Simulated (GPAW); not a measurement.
# NbB2 (P6/mmm) in GPAW: notebook

The runs below take NbB2 through single point, relaxation of cell and atoms, with RPBE, PBEsol, PBE.

All numbers are computed with GPAW 26.7.0; they aren't measurements. Logs are shortened: lines on timing, memory, paths and dates and some standing lists are left out, and cuts for length are marked. The log counts tension as positive stress, the text compression.

**1. Starting point**

Symmetry: P6/mmm, No. 191, hexagonal system. The conventional cell has a = 3.086 Å, b = 3.086 Å, c = 3.306 Å, α = 90.00°, β = 90.00°, γ = 120.00°. Around Nb (site symmetry 6/mmm) lie 12 B at 2.43 Å. B (site symmetry -6m2) has 3 B at 1.78 Å as nearest neighbours.

**2. Single point, RPBE**

Input file run.py:

```python
from ase.dft.bandgap import bandgap
from ase.io import read, write
from ase.units import GPa
from gpaw import GPAW, PW

atoms = read('NbB2.xyz')

calc = GPAW(mode=PW(800),
            xc='RPBE',
            kpts={'size': (10, 10, 8), 'gamma': True},
            occupations={'name': 'methfessel-paxton', 'order': 0, 'width': 0.1},
            nbands=21,
            convergence={'density': 1e-05, 'energy': 1e-05},
            maxiter=150,
            txt='gpaw.txt')
atoms.calc = calc
energy = atoms.get_potential_energy()
forces = atoms.get_forces()
stress = atoms.get_stress()
calc.write('gs.gpw')
write('result.traj', atoms)
print(f'Energy: {energy:.6f} eV')
print('Forces (eV/A):')
print(forces.round(4))
print('Stress (GPa):', (stress / GPa).round(3))
print('Fermi level:', round(calc.get_fermi_level(), 4), 'eV')
print(f'Gap: {bandgap(calc)[0]:.4f} eV, direct: {bandgap(calc, direct=True)[0]:.4f} eV')
```

Input file NbB2.xyz:

```xyz
3
Lattice="3.0860000000 0.0000000000 0.0000000000 -1.5430000000 2.6725543961 0.0000000000 0.0000000000 0.0000000000 3.3060000000" Properties=species:S:1:pos:R:3 pbc="T T T"
Nb     0.0000000000      0.0000000000      0.0000000000
B      1.5430000002      0.8908514653      1.6530000000
B     -0.0000000002      1.7817029308      1.6530000000
```

Potentials or basis: the program's PAW data sets (release 1.2.1) made for this functional, pw.

The run is started by

```bash
$ OMP_NUM_THREADS=1 python run.py
```

gpaw.txt:

```text
__  _  _
 | _ |_)|_||  |
 |__||  | ||/\| - 26.7.0

Input parameters:
  mode=PW(ecut=800.0),
  convergence={'density': 1e-05, 'energy': 1e-05},
  kpts=MonkhorstPack(size=(10, 10, 8), gamma=True),
  maxiter=150,
  nbands=21,
  occupations=Occupations(name='methfessel-paxton', order=0, width=0.1),
  xc=XC(name='RPBE')

Diagonalizing LCAO Hamiltonian
Converting LCAO to pw mode

         B  B

       Nb

Atoms  # Å, Bohr magnetons
|   | symbol |         x |        y |        z |    initial magnetic moments |
|---|--------|-----------|----------|----------|-----------------------------|
| 0 |     Nb |  0.000000 | 0.000000 | 0.000000 | ( 0.0000,  0.0000,  0.0000) |
| 1 |      B |  1.543000 | 0.890851 | 1.653000 | ( 0.0000,  0.0000,  0.0000) |
| 2 |      B | -0.000000 | 1.781703 | 1.653000 | ( 0.0000,  0.0000,  0.0000) |

Unit cell  # Å
| periodic |         x |        y |        z |  lengths |     angles |
|----------|-----------|----------|----------|----------|------------|
|      yes |  3.086000 | 0.000000 | 0.000000 | 3.086000 |  90.000000 |
|      yes | -1.543000 | 2.672554 | 0.000000 | 3.086000 |  90.000000 |
|      yes |  0.000000 | 0.000000 | 3.306000 | 3.306000 | 120.000000 |

Number of symmetries: 24
Symmetry operations  # r_c * U_cc + t_c -> r_c
|    | kind |            matrix            |
|----|------|------------------------------|
|  0 |  σ   |  1, 1, 0,  0,-1, 0,  0, 0, 1 |
|  1 |  C2  |  1, 1, 0,  0,-1, 0,  0, 0,-1 |
|  2 |  C6  |  1, 1, 0, -1, 0, 0,  0, 0, 1 |
|  3 |  S6  |  1, 1, 0, -1, 0, 0,  0, 0,-1 |
|  4 |  E   |  1, 0, 0,  0, 1, 0,  0, 0, 1 |
|  5 |  σ   |  1, 0, 0,  0, 1, 0,  0, 0,-1 |
|  6 |  σ   |  1, 0, 0, -1,-1, 0,  0, 0, 1 |
|  7 |  C2  |  1, 0, 0, -1,-1, 0,  0, 0,-1 |
|  8 |  σ   |  0, 1, 0,  1, 0, 0,  0, 0, 1 |
|  9 |  C2  |  0, 1, 0,  1, 0, 0,  0, 0,-1 |
| 10 |  C3  |  0, 1, 0, -1,-1, 0,  0, 0, 1 |
| 11 |  S3  |  0, 1, 0, -1,-1, 0,  0, 0,-1 |
| 12 |  C6  |  0,-1, 0,  1, 1, 0,  0, 0, 1 |
| 13 |  S6  |  0,-1, 0,  1, 1, 0,  0, 0,-1 |
| 14 |  σ   |  0,-1, 0, -1, 0, 0,  0, 0, 1 |
| 15 |  C2  |  0,-1, 0, -1, 0, 0,  0, 0,-1 |
| 16 |  σ   | -1, 0, 0,  1, 1, 0,  0, 0, 1 |
| 17 |  C2  | -1, 0, 0,  1, 1, 0,  0, 0,-1 |
| 18 |  C2  | -1, 0, 0,  0,-1, 0,  0, 0, 1 |
| 19 |  i   | -1, 0, 0,  0,-1, 0,  0, 0,-1 |
| 20 |  C3  | -1,-1, 0,  1, 0, 0,  0, 0, 1 |
| 21 |  S3  | -1,-1, 0,  1, 0, 0,  0, 0,-1 |
| 22 |  σ   | -1,-1, 0,  0, 1, 0,  0, 0, 1 |
| 23 |  C2  | -1,-1, 0,  0, 1, 0,  0, 0,-1 |

BZ-sampling:
  Number of BZ points: 800
  Number of IBZ points: 70

  Monkhorst-Pack size: [10, 10, 8]
  Monkhorst-Pack shift: [0.05, 0.05, 0.0625]

K-points  # in reciprocal-cell coordinates
|     |                                coordinates |     weight |
|-----|--------------------------------------------|------------|
|   0 | (  0.00000000,   0.00000000,   0.00000000) | 0.00125000 |
|   1 | (  0.00000000,   0.00000000,   0.12500000) | 0.00250000 |
|   2 | (  0.00000000,   0.00000000,   0.25000000) | 0.00250000 |
|   3 | (  0.00000000,   0.00000000,   0.37500000) | 0.00250000 |
|   4 | (  0.00000000,   0.00000000,   0.50000000) | 0.00125000 |
|   5 | (  0.10000000,   0.00000000,   0.00000000) | 0.00750000 |
|   6 | (  0.10000000,   0.00000000,   0.12500000) | 0.01500000 |
|   7 | (  0.10000000,   0.00000000,   0.25000000) | 0.01500000 |
|   8 | (  0.10000000,   0.00000000,   0.37500000) | 0.01500000 |
|   9 | (  0.10000000,   0.00000000,   0.50000000) | 0.00750000 |
| ... |                                            |            |
|  69 | (  0.50000000,   0.50000000,   0.50000000) | 0.00375000 |

Plane wave coefficients: 1419
Cutoff: 800.0 eV

Spin-components: 1 (collinear spins)
Bands:           21
Projectors:      16
Spin-degeneracy: 2
Datatype:        complex128

Parallelization:
  kpt:    1
  domain: 1
  band:   1

Density:
  Valence electrons: 19.0
  Components: 1
  Grid points: [21 21 24]
  Charge: 0.0  # |e|

Potential:
  Grid points: [21 21 24]

species:
  Nb:
    name:    Niobium
    Z:       41.0
    valence: 13
    core:    28
    charge:  0.0  # [|e|]
    compensation charges:
      type: gauss
      rc: 0.40  # [Å]
      lmax: 2
    cutoffs:
      filter: 2.35  # [Å]
      core: 1.51  # [Å]
    projectors
    | kind |    occ | energy [eV] | rcut [Å] |
    |------|--------|-------------|----------|
    |   4s |  2.000 |     -58.319 |    1.323 |
    |   5s |  1.000 |      -3.888 |    1.323 |
    |   4p |  6.000 |     -34.497 |    1.323 |
    |   5p |  0.000 |      -1.100 |    1.323 |
    |   4d |  4.000 |      -2.990 |    1.244 |
    |    d |        |      24.222 |    1.244 |

    Using partial waves for Nb as LCAO basis

  B:
    name:    Boron
    Z:       5.0
    valence: 3
    core:    2
    charge:  0.0  # [|e|]
    compensation charges:
      type: gauss
      rc: 0.20  # [Å]
      lmax: 2
    cutoffs:
      filter: 1.14  # [Å]
      core: 1.38  # [Å]
    projectors
    | kind |    occ | energy [eV] | rcut [Å] |
    |------|--------|-------------|----------|
    |   2s |  2.000 |      -9.489 |    0.635 |
    |   2p |  1.000 |      -3.587 |    0.635 |
    |    s |        |      17.723 |    0.635 |
    |    p |        |      23.625 |    0.635 |
    |    d |        |       0.000 |    0.635 |

    Using partial waves for B as LCAO basis

Reference energy: -105255.515346  # eV

eigensolver:
  PPCG
  Converge bands: occupied
  niter=2

density mixing:
  MSR1-Mixer
  Pratt-step length: 0.05
  Maximum mixing coefficient: 0.75
  Old densities: 10
  SVD Regularization: 0.005
  Good broyden scale: 1.0
  Trust region scale: 1.0
  Backstep threshold: 4.0
  History deletion threshold: 6.0
  Fourier metric: weight=20.0, sigma=0.015

occupation numbers:
  Methfessel-Paxton:
    width: 0.1000  # eV
    order: 0

poisson solver:
  ecut: 6400.0  # eV

xc functional:
  name: RPBE with 2 nearest neighbor stencil

convergence criteria:
- Maximum integral of absolute [dens]ity change: 1e-05 electrons / valence electron
- Maximum [total energy] change in last 3 cyles: 1e-05 eV / valence electron
- Maximum integral of absolute [eigenst]ate change: 4e-08 eV^2 / valence electron
maximum number of iterations: 150

SCF iterations
|iter     | |      energy | eigst |  dens |
|---------|-|-------------|-------|-------|
|iter:   1| |  -28.138222 | +0.23 |       |
|iter:   2| |  -27.133104 | -2.18 | -0.78 |
|iter:   3| |  -24.609815 | -1.03 | -0.85 |
|iter:   4| |  -24.606759 | -2.96 | -1.67 |
|iter:   5| |  -24.612035 | -3.55 | -1.95 |
|iter:   6| |  -24.612165 | -4.73 | -2.70 |
|iter:   7| |  -24.612156c| -5.87 | -3.37 |
|iter:   8| |  -24.612158c| -7.49c| -4.09 |
|iter:   9| |  -24.612158c| -8.16c| -4.72 |
|iter:  10| |  -24.612158c| -8.86c| -5.45c|

Converged in 10 steps
Energy contributions relative to reference atoms: (reference = -105255.515346)

Energy contributions:
  Kinetic:          16.930785
  Coulomb:         -18.655856
  Zero:             -0.092284
  External:          0.000000
  Xc:              -22.791379
  Entropy:          -0.006846
  Spinorbit:         0.000000
  ----------------------------
  Free energy:     -24.615581
  Extrapolated:    -24.612158

dipole moment: (-5.635037, -9.760170, -12.073513)  # |e|*Ang

Fermi level: 14.164
Eigenvalues  # (at kpt = [0.000, 0.000, 0.000])
| band index |      eig [eV] | occ [0-2] |
|------------|---------------|-----------|
|          0 |       -41.605 |     2.000 |
|          1 |       -17.838 |     2.000 |
|          2 |       -17.365 |     2.000 |
|          3 |       -17.365 |     2.000 |
|          4 |        -0.223 |     2.000 |
|          5 |         9.858 |     2.000 |
[... 9 lines left out ...]
|         15 |        18.618 |     0.000 |
|         16 |        21.954 |     0.000 |
|        ... |               |           |
|         20 |        41.891 |     0.000 |

No gap
No difference between direct/indirect transitions

Forces  # eV/Ang
|        x |        y |       z |
|----------|----------|---------|
| -0.00000 |  0.00000 | 0.00000 |  # Nb   0
|  0.00000 |  0.00000 | 0.00000 |  # B    1
|  0.00000 | -0.00000 | 0.00000 |  # B    2

Stress tensor  # eV/Ang^3
|         x |         y |         z |
|-----------|-----------|-----------|
| -0.062481 | -0.000000 |  0.000000 |
|  0.000000 | -0.062481 |  0.000000 |
|  0.000000 |  0.000000 | -0.054196 |

# Writing to gs.gpw (mode='')
```

Run time: 35 s. Hardware: 1 thread of Arm Neoverse V2, shared host; peak memory 0.19 GiB.

What came out:

| Property | Result |
| --- | --- |
| Free energy | -24.6156 eV |
| Pressure | 9.6 GPa |
| Band gap on the k mesh | none (metal or under the smearing width) |

**3. Relaxation of cell and atoms, PBEsol**

Input file run.py:

```python
from ase import Atoms
from ase.filters import FrechetCellFilter
from ase.io import write
from ase.optimize import FIRE
from gpaw import GPAW, PW, setup_paths

setup_paths.insert(0, '.')

atoms = Atoms(['Nb', 'B', 'B'],
              cell=[[3.086, 0.0, 0.0],
                    [-1.543, 2.6725543961, 0.0],
                    [0.0, 0.0, 3.306]],
              scaled_positions=[[0.0, 0.0, 0.0],
                                [0.6666666667, 0.3333333333, 0.5],
                                [0.3333333333, 0.6666666667, 0.5]],
              pbc=True)

calc = GPAW(mode=PW(800),
            xc='PBEsol',
            kpts={'size': (10, 10, 8), 'gamma': True},
            occupations={'name': 'fermi-dirac', 'width': 0.05},
            nbands=21,
            convergence={'density': 1e-05, 'forces': 0.0001},
            maxiter=150,
            txt='gpaw.txt')
atoms.calc = calc
opt = FIRE(FrechetCellFilter(atoms), trajectory='relax.traj', logfile='-')
done = opt.run(fmax=0.02, steps=100)
calc.write('gs.gpw')
write('result.traj', atoms)
print('Converged:', done)
print('Cell:', atoms.cell.cellpar().round(4))
print('Volume:', round(atoms.get_volume(), 4))
print(atoms.get_scaled_positions().round(5))
```

Potentials or basis: PAW data sets generated in the run's folder for this functional, pw.

The run is started by

```bash
$ gpaw-setup -f PBEsol B Nb
$ OMP_NUM_THREADS=1 python run.py
```

Wall time 4.7 min (1 thread of Arm Neoverse V2, shared host); peak memory 0.38 GiB.

Results (log left out):

```
Free energy                            : -27.6811 eV
Relaxed volume                         : 9.06 Å³/atom
Relaxed cell                           : a = 3.093 Å, b = 3.093 Å, c = 3.282 Å, α = 90.00°, β = 90.00°, γ = 120.00°
Space group after relaxing (to 0.05 Å) : P6/mmm (No. 191)
Energy gained by relaxing              : 0.5 meV/atom
Ionic steps                            : 14
Pressure after relaxing                : 0.1 GPa
Band gap on the k mesh                 : none (metal or under the smearing width)
```

Stress tensor (GPa, compression positive):
```
-0.05  0.00  0.00
 0.00 -0.05  0.00
 0.00  0.00  0.30
```

The path:
```tsv
step	energy change (eV)	largest force (eV/Å)	pressure (GPa)	volume (Å³)
1	0.0000	0.0000	-0.69	27.27
2	-0.0002	0.0000	-0.58	27.26
3	-0.0004	0.0000	-0.38	27.24
4	-0.0007	0.0000	-0.13	27.21
5	-0.0010	0.0000	0.12	27.19
6	-0.0012	0.0000	0.30	27.17
7	-0.0013	0.0000	0.36	27.16
8	-0.0013	0.0000	0.26	27.16
9	-0.0013	0.0000	0.25	27.16
10	-0.0013	0.0000	0.23	27.17
11	-0.0013	0.0000	0.20	27.17
12	-0.0013	0.0000	0.16	27.17
13	-0.0014	0.0000	0.11	27.18
14	-0.0014	0.0000	0.07	27.18
```

Final structure:
```
Nb B
1.0
     3.09269    0.00000    0.00000
    -1.54635    2.67835    0.00000
     0.00000    0.00000    3.28152
Nb B
1 2
Direct
  0.00000 0.00000 0.00000
  0.66667 0.33333 0.50000
  0.33333 0.66667 0.50000
```

Levels at points of the mesh, in eV from the Fermi level:
| k point | band 6 | band 7 | band 8 | band 9 | band 10 | band 11 | band 12 | band 13 |
| --- | --- | --- | --- | --- | --- | --- | --- | --- |
| (0.00, 0.00, 0.00) | -4.40 | -4.40 | -4.34 | -3.07 | 1.30 | 1.30 | 3.28 | 3.28 |
| (0.00, 0.00, 0.50) | -8.65 | -1.99 | -1.99 | -1.85 | -1.85 | -1.18 | -1.18 | 0.80 |
| (0.50, 0.50, 0.00) | -9.81 | -5.20 | -4.53 | -4.27 | 0.36 | 1.82 | 2.59 | 3.22 |
| (0.50, 0.50, 0.50) | -8.16 | -6.34 | -5.87 | -3.42 | 2.28 | 2.99 | 3.62 | 5.21 |

Caveat: the real-space grid changes only in steps as the cell moves.

**4. Single point, PBE**

Input file run.py:

```python
from ase.dft.bandgap import bandgap
from ase.io import read, write
from ase.units import GPa
from gpaw import GPAW, PW

atoms = read('POSCAR')

calc = GPAW(mode=PW(800),
            xc='PBE',
            kpts={'size': (10, 10, 8), 'gamma': True},
            occupations={'name': 'methfessel-paxton', 'order': 0, 'width': 0.016},
            nbands=21,
            convergence={'density': 1e-05, 'energy': 1e-05},
            maxiter=150,
            txt='gpaw.txt')
atoms.calc = calc
energy = atoms.get_potential_energy()
forces = atoms.get_forces()
stress = atoms.get_stress()
calc.write('gs.gpw')
write('result.traj', atoms)
print(f'Energy: {energy:.6f} eV')
print('Forces (eV/A):')
print(forces.round(4))
print('Stress (GPa):', (stress / GPa).round(3))
print('Fermi level:', round(calc.get_fermi_level(), 4), 'eV')
print(f'Gap: {bandgap(calc)[0]:.4f} eV, direct: {bandgap(calc, direct=True)[0]:.4f} eV')
```

Input file POSCAR:

```
NbB2
1.0
    3.0860000000      0.0000000000      0.0000000000
   -1.5430000000      2.6725543961      0.0000000000
    0.0000000000      0.0000000000      3.3060000000
Nb B
1 2
Direct
    0.0000000000      0.0000000000      0.0000000000
    0.6666666667      0.3333333333      0.5000000000
    0.3333333333      0.6666666667      0.5000000000
```

Potentials or basis: GPAW PAW data sets (gpaw-data 1.2.1), pw.

The run is started by

```bash
$ OMP_NUM_THREADS=1 python run.py
```

gpaw.txt:

```text
__  _  _
 | _ |_)|_||  |
 |__||  | ||/\| - 26.7.0

Input parameters:
  mode=PW(ecut=800.0),
  convergence={'density': 1e-05, 'energy': 1e-05},
  kpts=MonkhorstPack(size=(10, 10, 8), gamma=True),
  maxiter=150,
  nbands=21,
  occupations=Occupations(name='methfessel-paxton', order=0, width=0.016),
  xc=XC(name='PBE')

Diagonalizing LCAO Hamiltonian
Converting LCAO to pw mode

         B  B

       Nb

Atoms  # Å, Bohr magnetons
|   | symbol |         x |        y |        z |    initial magnetic moments |
|---|--------|-----------|----------|----------|-----------------------------|
| 0 |     Nb |  0.000000 | 0.000000 | 0.000000 | ( 0.0000,  0.0000,  0.0000) |
| 1 |      B |  1.543000 | 0.890851 | 1.653000 | ( 0.0000,  0.0000,  0.0000) |
| 2 |      B | -0.000000 | 1.781703 | 1.653000 | ( 0.0000,  0.0000,  0.0000) |

Unit cell  # Å
| periodic |         x |        y |        z |  lengths |     angles |
|----------|-----------|----------|----------|----------|------------|
|      yes |  3.086000 | 0.000000 | 0.000000 | 3.086000 |  90.000000 |
[... 178 lines left out ...]
Converged in 10 steps
Energy contributions relative to reference atoms: (reference = -105245.126924)

Energy contributions:
  Kinetic:          16.153283
  Coulomb:         -17.941431
  Zero:             -0.094979
  External:          0.000000
  Xc:              -24.103907
  Entropy:          -0.000571
  Spinorbit:         0.000000
  ----------------------------
  Free energy:     -25.987605
  Extrapolated:    -25.987319

dipole moment: (-5.636449, -9.762616, -12.076539)  # |e|*Ang

Fermi level: 14.051
Eigenvalues  # (at kpt = [0.000, 0.000, 0.000])
| band index |      eig [eV] | occ [0-2] |
|------------|---------------|-----------|
|          0 |       -41.679 |     2.000 |
|          1 |       -17.906 |     2.000 |
|          2 |       -17.437 |     2.000 |
|          3 |       -17.437 |     2.000 |
|          4 |        -0.259 |     2.000 |
|          5 |         9.767 |     2.000 |
[... 9 lines left out ...]
|         15 |        18.559 |     0.000 |
|         16 |        21.799 |     0.000 |
|        ... |               |           |
|         20 |        34.245 |     0.000 |

No gap
No difference between direct/indirect transitions

Forces  # eV/Ang
|       x |        y |       z |
|---------|----------|---------|
| 0.00000 | -0.00000 | 0.00000 |  # Nb   0
| 0.00000 | -0.00000 | 0.00000 |  # B    1
| 0.00000 |  0.00000 | 0.00000 |  # B    2

Stress tensor  # eV/Ang^3
|         x |         y |         z |
|-----------|-----------|-----------|
| -0.034844 |  0.000000 |  0.000000 |
| -0.000000 | -0.034844 |  0.000000 |
|  0.000000 |  0.000000 | -0.026168 |

# Writing to gs.gpw (mode='')
```

It took 47 s on 1 thread of Arm Neoverse V1, shared host; peak memory 0.19 GiB.

What came out:

- Free energy: -25.9876 eV
- Pressure: 5.1 GPa
- Band gap on the k mesh: none (metal or under the smearing width)

Stress tensor (GPa, compression positive):
```
5.58 0.00 0.00
0.00 5.58 0.00
0.00 0.00 4.19
```

**5. Single point, PBE**

run.py: that of step 4 with these lines changed.

```diff
@@ -10,3 +10,3 @@
             kpts={'size': (10, 10, 8), 'gamma': True},
-            occupations={'name': 'methfessel-paxton', 'order': 0, 'width': 0.016},
+            occupations={'name': 'methfessel-paxton', 'order': 0, 'width': 0.017},
             nbands=21,
```

POSCAR is that of step 4.

The run is started by

```bash
$ OMP_NUM_THREADS=1 python run.py
```

It took 47 s on 1 thread of Arm Neoverse V1, shared host; peak memory 0.19 GiB.

It converged, with:

* Free energy: -25.9876 eV
* Pressure: 5.1 GPa
* Band gap on the k mesh: none (metal or under the smearing width)

Stress tensor (GPa, compression positive):
```
5.58 0.00 0.00
0.00 5.58 0.00
0.00 0.00 4.20
```

Levels at points of the mesh, in eV from the Fermi level:
```
           k point  band 5  band 6  band 7  band 8  band 9  band 10  band 11  band 12  band 13  band 14
(0.00, 0.00, 0.00)  -14.31   -4.28   -4.28   -4.27   -3.14     1.33     1.33     3.21     3.21     4.41
(0.00, 0.00, 0.50)  -11.98   -8.57   -1.92   -1.92   -1.71    -1.71    -1.12    -1.12     0.68     4.38
(0.50, 0.50, 0.00)  -10.53   -9.80   -5.21   -4.44   -4.22     0.39     1.80     2.67     3.27     6.12
(0.50, 0.50, 0.50)  -11.35   -8.17   -6.23   -5.79   -3.37     2.21     3.04     3.67     5.15     5.19
```

**6. Summary**

| task | level | potentials or basis | cell | smearing | optimizer | fmax | max steps | convergence | gap on the mesh (eV) | pressure (GPa) |
| --- | --- | --- | --- | --- | --- | --- | --- | --- | --- | --- |
| single point | RPBE | the program's PAW data sets (release 1.2.1) made for this functional, pw | as given | gaussian 0.1 eV | - | - | - | - | none | 9.6 |
| relaxation of cell and atoms | PBEsol | PAW data sets generated in the run's folder for this functional, pw | relaxed | fermi-dirac 0.05 eV | FIRE | 0.02 eV/Å | 100 | density=1e-05 forces=0.0001 | none | 0.1 |
| single point | PBE | GPAW PAW data sets (gpaw-data 1.2.1), pw | as given | gaussian 0.016 eV | - | - | - | - | none | 5.1 |
| single point | PBE | GPAW PAW data sets (gpaw-data 1.2.1), pw | as given | gaussian 0.017 eV | - | - | - | - | none | 5.1 |

Alike in all rows: no spin polarisation; k mesh 10 × 10 × 8; cutoff (eV) 800.

Caveats: the real-space grid changes only in steps as the cell moves (some runs).

Absolute energies hang on the potentials; compare differences alone.
